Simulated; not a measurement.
# SnS2: from supercell energies to defect levels (Ca on the Sn site)

These are results of DFT PBE, scalar-relativistic, plane waves, PAW, not measurements. (420 eV cutoff, 2×2×2 k-mesh, shifted by half a step, Gaussian smearing of 0.01 eV, no spin polarisation)

Host crystal, relaxed:

```cif
data_structure
_symmetry_space_group_name_H-M 'P 1'
_symmetry_Int_Tables_number 1
_cell_length_a 3.7031
_cell_length_b 3.7031
_cell_length_c 6.8277
_cell_angle_alpha 90.000
_cell_angle_beta 90.000
_cell_angle_gamma 120.000
_cell_volume 81.08
loop_
_atom_site_label
_atom_site_type_symbol
_atom_site_fract_x
_atom_site_fract_y
_atom_site_fract_z
_atom_site_occupancy
Sn1 Sn 0.00000 0.00000 0.00000 1
S1 S 0.33333 0.66667 0.21645 1
S2 S 0.66667 0.33333 0.78355 1
```

The Ca on the Sn site was set at (0.000, 0.000, 0.000) of the host cell, in a supercell of 48 sites (1297 Å³), relaxed at fixed cell in each charge q. The host's Kohn–Sham gap is 1.53 eV and its static dielectric constant 12.3 (mean). For each charge: the supercell's free energy over the neutral one with q electrons exchanged at the valence band top, F(q) − F(0) + qE_v; the image-charge term; and the term that aligns the potential far from the defect with the host's.

```json
{"q": "0", "F(q) − F(0) + qE_v (eV)": "0.000", "image charge (eV)": "0.000", "alignment (eV)": "0.000"}
{"q": "-2", "F(q) − F(0) + qE_v (eV)": "-0.012", "image charge (eV)": "0.746", "alignment (eV)": "0.121"}
```

Q: Add the terms and find the levels between neighbouring charges, ε(q/q′) = [A(q′) − A(q)]/(q − q′), with and without the two corrections.

A: A(q): 0.000 eV for 0, 0.856 eV for -2.
```
 level corrected (eV over E_v) uncorrected (eV)
(0/-2)                     0.43             -0.01
```

As a check, a point charge in a simple cubic cell of this volume has q²αe²/(2εL) = 0.152 q² eV (e² = 14.40 eV Å, α = 2.837, L = 10.91 Å); the shape of the real cell and the anisotropy of ε can change it somewhat. The term grows as q², so it pushes donor levels down and acceptor levels up. The program doubts the alignment for q = -2, so levels beside it are uncertain by about that term.

Q: Which of these charges is lowest with the Fermi level at the valence band top, at mid-gap and at the conduction band bottom?

A: The line A(q) + qE_F that lies lowest gives the charge: 0 at E_F = 0.00 eV, -2 at E_F = 0.77 eV, -2 at E_F = 1.53 eV. In charge 0 the cell has partly filled levels, from a carrier spread over the host's bands, a defect level that the small cell broadens into a band, or a degenerate defect level that the symmetric start can't split, so the levels beside it are doubtful. Charges beyond those computed could lie lower near the band edges.

Q: The neutral defect forms at -0.03 eV with atoms taken from and returned to the elements. What are the formation energies at those three Fermi levels, and what share of sites would hold the defect at 1200 K with E_F at mid-gap, if the host still stood at that temperature?

A: E_f = E_f(0) + A(q) + qE_F = -0.03, -0.71, -2.24 eV. With E_f this low the dilute formula fails: the defect would form in large numbers and pin the Fermi level, or these chemical potentials lie outside the host's range of stability. Both elements stand at their elemental potentials, a limit that the host or competing compounds often put out of reach. The small cell and the narrow Kohn–Sham gap leave errors of tenths of an eV or more.

Timing: 6 of the runs behind this took 4 s to 6.9 min of wall time each (median 39 s), on 1 to 10 threads of Arm Neoverse V1 or Intel Xeon Platinum 8259CL (Skylake/Cascade Lake), where recorded. For example: PBE single point, 53 s on 4 threads; PBE relaxation (2 runs), 5.3 to 6.9 min each on 4 threads. Launch command of the longest: `dft run input.yaml --threads 4 --pin off --max-ram 6144MiB --backend cpu --events-out ev --progress --plain --runs-dir out`. The times give a sense of scale, and aren't a controlled comparison. Some machines were shared, so the times are rough. The program was a development build.
